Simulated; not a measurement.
# ZrNi under pressure: fit and missing row

ZrNi, Cmcm, a = 3.254 Å, b = 9.877 Å, c = 4.021 Å. The structure is a COD entry; whether it is the stable form wasn't checked. The program: PBEsol, PAW, 420 eV, Γ-centred 14×14×10 mesh on 4 atoms, Gaussian smearing 0.10 eV; no spin polarisation. Cell and atoms are relaxed at each pressure, and no other structure is tried, so the rows at high pressure may lie past a change of phase.

```
V (Å³/atom) P (GPa)
          ?    40.02
     14.507    20.01
     15.232     9.99
     15.660     5.00
     15.948     2.00
     16.155     0.00
     16.383    -2.05
```

Q: Take V0 = 16.155 Å³/atom, fit the third-order Birch–Murnaghan form to the other rows, and predict the missing volume.

A: With the Eulerian strain f = ½[(V0/V)^(2/3) − 1] and y = P/[3f(1 + 2f)^(5/2)], the form is the line y = B0 + 1.5 B0 (B0′ − 4) f. Rows (f, y): 0.03718, 149.9; 0.02000, 150.9; 0.01048, 151.0; 0.00432, 151.0; -0.00465, 150.4. Means f = 0.01347, y = 150.64; Σ(Δf)² = 0.001026, ΣΔfΔy = -0.01587; the slope is their ratio. y = 150.8 − 15.47 f GPa, so B0 = 150.8 GPa and B0′ = 4 + 2 × (-15.47)/(3 × 150.8) = 3.93. P = 40.02 GPa is met at f = 0.06547 (y = 149.79), so V = V0 (1 + 2f)^(−3/2) = 13.432 Å³/atom. The run gave 13.364 Å³/atom, so the fit is 0.068 Å³/atom too high, 2.3 % of the span of the series, against an rms of 0.002 Å³/atom on the fitted rows. The row lies outside the fitted range. The points of y bend away from a line: a fourth-order term fitted to them gives P = 40.28 GPa at this row's volume (the line 41.53, the run 40.02). Also, this row ran on the mesh 14×14×12, its neighbour on 14×14×10, which can shift it a little.

The mesh isn't the same in all rows (14×14×10, 14×14×12).

Time and hardware: 6 of the runs behind this (inputs of 4 atoms) needed 3.3 to 4.8 min of wall time each (median 3.6 min), on one thread of Arm Neoverse V2. Launch command: `dft run input.yaml --threads 1 --pin off --max-ram 2560MiB --backend cpu --events-out ev --progress --plain --runs-dir out`. The hosts were shared with other jobs. The program was a development build.
